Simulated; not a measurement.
**Lattice dynamics at Γ of MgIn2O4 (Imma)**

Perturbation theory with PBEsol in a plane-wave code on the PBEsol cell, ground state and force constants on a 4×4×4 mesh. Calculated for a static, non-magnetic cell.

Space group Imma (No. 74), orthorhombic; conventional cell a = 6.240 Å, b = 6.360 Å, c = 8.851 Å, 12.54 Å³ an atom. Mg has 6 O at 2.11–2.12 Å; In has 4 O at 2.07–2.08 Å; In has 6 O at 2.15–2.17 Å; O has 2 In at 2.07–2.15 Å and 2 Mg at 2.12 Å; O has 3 In at 2.08–2.17 Å and 1 Mg at 2.11 Å.

```
CELL_PARAMETERS angstrom
-3.11976 3.17985 4.42562
3.11976 -3.17985 4.42562
3.11976 3.17985 -4.42562
ATOMIC_POSITIONS crystal
Mg 0.50000 0.50000 0.50000
Mg 0.50000 0.00000 0.00000
In 0.88170 0.13170 0.75000
In 0.11830 0.86830 0.25000
In 0.00000 0.50000 0.50000
In 0.50000 0.50000 0.00000
O 0.26744 0.74278 0.52467
O 0.71811 0.74278 0.97533
O 0.26193 0.27570 0.51377
O 0.73807 0.25185 0.01377
O 0.26193 0.74815 0.98623
O 0.73807 0.72430 0.48623
O 0.28189 0.25722 0.02467
O 0.73256 0.25722 0.47533
```

Optical modes without the longitudinal term:
```csv
ω (cm⁻¹),degeneracy,"IR intensity, summed over the level ((D/Å)²/amu)"
106,1,0.34
107,1,0.00
125,1,0.05
127,1,0.00
136,1,0.00
137,1,1.34
144,1,0.00
148,1,0.07
159,1,4.43
207,1,0.76
257,1,0.00
263,1,0.00
286,1,0.00
313,1,0.00
319,1,0.00
320,1,14.57
323,1,4.61
336,1,0.00
343,1,0.01
350,1,4.17
353,1,0.00
361,1,32.06
366,1,53.91
374,1,19.19
396,1,1.60
407,1,0.00
413,1,6.02
429,1,0.00
436,1,0.00
453,1,0.24
455,1,0.00
518,1,0.00
521,1,24.90
522,1,26.25
525,1,0.00
528,1,14.83
554,1,0.00
627,1,0.03
642,1,0.00
```

All optical modes at Γ are real, from 106 to 642 cm⁻¹ without the longitudinal term; this says nothing of other wave vectors. The long-range field leaves the highest mode where it is. The program warns that the force constants, and all that is formed from them, aren't settled on this k mesh. Of the real levels 20 are infrared active, the strongest at 366 cm⁻¹.

The clamped-ion dielectric constant comes out as 4.45, 4.58 and 4.53 along x, y and z. With the ions relaxed, ε⁰ is 11.6, 10.6 and 10.7 along x, y and z. Born charges, averaged over directions: Mg +2.17, In +3.07 to +3.17, O -2.16 to -2.04 e. The program notes that the ground state's band table doesn't vouch for all the bands that the response reads.

For comparison, on the r2SCAN cell the mean ε∞ is 3.99 with r2SCAN (ground state on 6×6×6; least gap 2.01 eV in its run on 6×6×6 and the special points).

The runs are scalar-relativistic, without spin-orbit coupling.

Time and hardware: 7 timed runs behind this needed 8.3 s to 4 min of wall time each (median 42 s), on one NVIDIA H100 GPU, with 2 threads of AMD EPYC 7R13 (Zen 3). For example: r2SCAN single point (14 atoms), 8.3 s; PBE relaxation (14 atoms), 18 s; PBE band structure (14 atoms), 20 s; r2SCAN relaxation (14 atoms), 42 s; PBEsol relaxation (14 atoms), 46 s; PBEsol phonon run, 88 s. The times give a sense of scale, and aren't a controlled comparison. The hosts were shared, so the times are rough. The program was a development build.
